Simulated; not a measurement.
Deforming NbIr

```xyz
2
Lattice="2.8480 0.0000 0.0000 0.0000 2.8480 0.0000 0.0000 0.0000 3.8630" Properties=species:S:1:pos:R:3 pbc="T T T"
Nb    1.4240    1.4240    1.9315
Ir    0.0000    0.0000    0.0000
```

Atoms are numbered in the order listed.

The cell comes from COD entry 2310164, which wasn't checked; take it as a given geometry.

Spin–orbit coupling is left out, though it moves levels of the heavy atoms by tenths of an eV or more.

Theory: DFT, PBE, all-electron PAW with datasets made for the crystal, scalar-relativistic.

Sampling and basis: a Γ-centred 14×14×11 k mesh, Fermi–Dirac smearing of 0.08 eV, cutoff 260 eV (chosen by the program for this cell), no spin polarisation.

The unchanged cell is at 6.77 GPa, so energy changes include a term −P ΔV where the volume moves.

In a metal, stresses and small energies carry noise from the k mesh.

x, y and z are the Cartesian axes of the cell as listed; fractional coordinates follow a strain, and an engineering shear is twice the off-diagonal strain component.

With xy engineering shear strain of -1.5 %: energy change under 1 meV/atom; stress change (xx, yy, zz, yz, xz, xy) 0.01, 0.01, 0.07, 0.00, 0.00, 0.84 GPa, compression positive.

(1) With this change (x and y strained by +2 %, z held), what becomes of the energy and stress?

(2) With this change (atom 2 (Ir) moved by (0.0300, 0.0000, 0.0000) Å), what becomes of the energy and stress and forces?

(3) What force constant does this one finite step give for Ir2 along its displacement (all its periodic images move with it)?

Answers

(1) Energy change -3 meV/atom; stress change (xx, yy, zz, yz, xz, xy) -11.38, -11.38, -7.82, 0.00, 0.00, 0.00 GPa, compression positive.

(2) Energy change +1 meV/atom; stress change (xx, yy, zz, yz, xz, xy) 0.04, 0.05, 0.07, 0.00, 0.00, 0.00 GPa, compression positive; change of the force on Ir2 (-0.157, 0.000, 0.000) eV/Å.

(3) k = −ΔF·u/|u|² = 5.24 eV/Å², so the force pulls the atom back.

Time and hardware: 4 timed runs behind this (inputs of 2 atoms) took 32 to 70 s of wall time each, on one thread of Intel Xeon Platinum 8488C (Sapphire Rapids), where recorded. Some hosts were shared, and the program was a development build.
